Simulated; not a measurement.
# HgF2: further runs on the relaxed cell

One table from this session's results is given with a row withheld; the runs are named, their logs left out.

Program: an electronic-structure code. Level of theory: DFT PBE+D3(BJ), scalar-relativistic, plane waves, PAW. These are calculated values, not measurements.

## The starting structure

The structure is cubic, space group Fm-3m (No. 225). The conventional cell has a = 5.607 Å, b = 5.607 Å, c = 5.607 Å, α = 90.00°, β = 90.00°, γ = 90.00°. Hg (site symmetry m-3m) has 8 F at 2.43 Å as nearest neighbours. F (site symmetry -43m) has 4 Hg at 2.43 Å as nearest neighbours.

Structure file:

```cif
data_structure
_symmetry_space_group_name_H-M 'Fm-3m'
_symmetry_Int_Tables_number 225
_cell_length_a 5.6071
_cell_length_b 5.6071
_cell_length_c 5.6071
_cell_angle_alpha 90.000
_cell_angle_beta 90.000
_cell_angle_gamma 90.000
_cell_volume 176.29
loop_
_atom_site_label
_atom_site_type_symbol
_atom_site_symmetry_multiplicity
_atom_site_Wyckoff_symbol
_atom_site_fract_x
_atom_site_fract_y
_atom_site_fract_z
_atom_site_occupancy
Hg1 Hg 4 a 0.00000 0.00000 0.00000 1
F1 F 8 c 0.25000 0.75000 0.75000 1
```

It is the result of an earlier relaxation at this level (volume 14.69 Å³/atom; gap on the mesh: 0.94 eV).

Set-up of the first run:

input.yaml

```yaml
crystal:
  lattice:
    - [0.0, 2.8035687667, 2.8035687667]
    - [2.8035687667, 0.0, 2.8035687667]
    - [2.8035687667, 2.8035687667, 0.0]
  atoms:
    - { symbol: Hg, position: [0.0, 0.0, 0.0] }
    - { symbol: F, position: [0.25, 0.25, 0.25] }
    - { symbol: F, position: [0.75, 0.75, 0.75] }
basis:
  ecutwfc: 420
kpoints:
  mp_grid: { grid: [8, 8, 8] }
  band_path: { path: [VBM, CBM], npoints: 2 }
hamiltonian:
  xc: pbe
  dispersion: d3bj
scf:
  occupations: { method: gaussian, width: 0.02 }
output:
  forces: false
  stress: false
  eigenvalues: true
checkpoint:
  read: start.run
  write: ck
  compress: false
  write_wavefunctions: false
  write_every: 100000
```

The run is started by

```
dft run input.yaml --threads 1 --pin off --max-ram 2560MiB --backend cpu --events-out ev --progress --plain --runs-dir out
```

Among the steps run: Seeking the band edges over the whole zone; Levels beside the edges; The cell as listed, for comparison; Point at V/V0 = 0.97; Volume × 1.03; Volume × 0.94; Point at V/V0 = 1.06; Point at V/V0 = 0.91; The cell scaled to 1.10 of its volume; Volume × 0.88.

One table of the session follows, with a row left open; its other results are not shown here.

It belongs to the step «Fit of the equation of state». 

```
volume (Å³/atom)  energy above the lowest point (meV/atom)  pressure (GPa)  gap on the mesh (eV)
          12.928                                      77.9           16.06                  0.93
          13.369                                      41.0           10.91                  0.94
          13.809                                      17.1            6.61                  0.94
          14.250                                       4.0            3.02                  0.94
          14.691                                       0.0            0.02                  0.94
          15.131                                         ?               ?                     ?
          15.572                                      13.2           -4.58                  0.91
          16.160                                      34.2           -6.82                  0.84
```

Estimate the missing values for volume (Å³/atom) = 15.131.

Worked estimate for «energy above the lowest point (meV/atom)». A straight line through the neighbours (14.691, 0.0) and (15.572, 13.2) gives 0.0 + (13.2 − 0.0) × (15.131 − 14.691) / (15.572 − 14.691) = 6.6; a parabola fitted to 4 rows on both sides gives 3.6.

As computed: energy above the lowest point (meV/atom): 3.4; pressure (GPa): -2.48; gap on the mesh (eV): 0.93. In «energy above the lowest point (meV/atom)» the line misses by +3.2 and the parabola by +0.2.

Time and hardware: 12 of the runs behind this (inputs of 3 atoms) needed 1.1 to 14 s of wall time each (median 1.5 s), on one thread of Intel Xeon 6975P-C (Granite Rapids) or Intel Xeon Platinum 8488C (Sapphire Rapids). Among them: PBE+D3(BJ) single point (8 runs), 1.1 to 1.6 s each; PBE+D3(BJ) cell relaxation, 4.9 s. The times give a sense of scale, and aren't a controlled comparison. The hosts were shared, and the program was a development build.
